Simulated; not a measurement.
## MnPt3

The computed numbers are results of PBE with spin–orbit coupling (two-component spinors) in a plane-wave PAW code at 420 eV, 8×8×8 k-mesh, Gaussian smearing of 0.05 eV. The datasets are the program's generated set soft_2.

```
CELL_PARAMETERS angstrom
3.92343 0.00000 0.00000
0.00000 3.92343 0.00000
0.00000 0.00000 3.92343
ATOMIC_POSITIONS crystal
Mn 0.00000 0.00000 0.00000
Pt 0.00000 0.50000 0.50000
Pt 0.50000 0.00000 0.50000
Pt 0.50000 0.50000 0.00000
```

The chain of runs began from a cell as deposited in COD, expanded in volume.

Spin axis [001] (Cartesian).

```
Space group                    : Pm-3m (No. 221)
Volume                         : 15.10 Å³/atom
Band gap                       : zero (metallic)
Magnetic state                 : ferromagnetic (the only order tried)
Site spin moments              : Mn 3.50; Pt 0.14 μB
Spin moment of the cell        : 4.20 μB
Bulk modulus (Birch–Murnaghan) : 219 GPa
Pressure derivative B0′        : 5.6
```

Task: What does PBE+SOC give for the density of states at the Fermi level?

Result: 0.93 states/(eV·atom).

**What was measured.** A cell as deposited of cubic MnPt3 (space group Pm-3m), temperature not stated, from the Crystallography Open Database (1983), has a = 3.900 Å and 14.83 Å³/atom.

**Comparison.** The computed cell (3.923 Å, 15.10 Å³/atom) differs from the database's by +1.8 % in volume, about +0.6 % in length. PBE usually overestimates volumes by a few per cent.

Site moments are of spin, integrated over Gaussian weights of 0.5 Å, which gives about a tenth less on f atoms than spheres do. Only parallel moments were tried, so the real magnetic order may be another.

Cost: 6 of the runs behind this (inputs of 4 atoms) took 33 s to 1.8 min of wall time each (median 40 s), on 4 threads of Intel Xeon Platinum 8488C (Sapphire Rapids). Launch command: `dft run input.yaml --threads 4 --pin off --max-ram 7168MiB --backend cpu --events-out ev --progress --plain --runs-dir out`. The hosts were shared, so the times are rough. The program was a development build.
